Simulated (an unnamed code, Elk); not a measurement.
**unnamed-code LAPW against Elk on Ti**

```yaml
crystal:
  lattice:
    - [0.00000, 2.03000, 2.03000]
    - [2.03000, 0.00000, 2.03000]
    - [2.03000, 2.03000, 0.00000]
  atoms:
    - { symbol: Ti, position: [0.00000, 0.00000, 0.00000] }
```

The cell is COD entry 1534878, as deposited and not checked against the literature; nothing was relaxed.

All numbers are computed: DFT, PBE, all-electron LAPW, scalar-relativistic (unnamed code); DFT, PBE, all-electron APW+lo, Dirac cores, scalar-relativistic bands (Elk 11.2.3 with local patches).

For LAPW: a Γ-centred 15×15×15 k mesh, Fermi–Dirac smearing of 0.05 eV, basis error target 0.25 meV/atom, no spin polarisation. Elk uses a Γ-centred 12×12×12 k mesh, Fermi–Dirac smearing of 0.0272 eV, R·Kmax = 8 on the mean sphere radius, lmax = 10.

Levels are in eV from the Fermi level of each run, named by the unnamed code's filling and matched by band index.

Question: Give the gap or its absence and band levels at some symmetry points as each program finds them.

Answer: Gap: none: bands cross the Fermi level, a metal.
```csv
quantity,unnamed code,Elk,difference
"highest filled level at L (0.500, 0.500, 0.500)",-2.667,-2.677,-0.010
"lowest empty level at L (0.500, 0.500, 0.500)",0.716,0.704,-0.012
"third empty level at L (0.500, 0.500, 0.500)",0.775,0.768,-0.007
"highest filled level at U (0.625, 0.250, 0.625)",-1.281,-1.290,-0.009
"lowest empty level at U (0.625, 0.250, 0.625)",0.722,0.714,-0.008
"highest filled level at Γ (0.000, 0.000, 0.000)",-6.152,-6.166,-0.014
"lowest empty level at Γ (0.000, 0.000, 0.000)",0.898,0.892,-0.006
```

Question: How closely do the listed levels (all under 8 eV) agree, and where least?

Answer: On average within 10 meV; the largest difference is 14 meV, for the highest filled level at Γ (0.000, 0.000, 0.000). Mesh, smearing or basis can differ between the runs, so the differences give a measure of numerical error and don't rank the programs.

Wall time: unnamed code, 8.2 s on one thread (processor not recorded). The unnamed code was a development build.
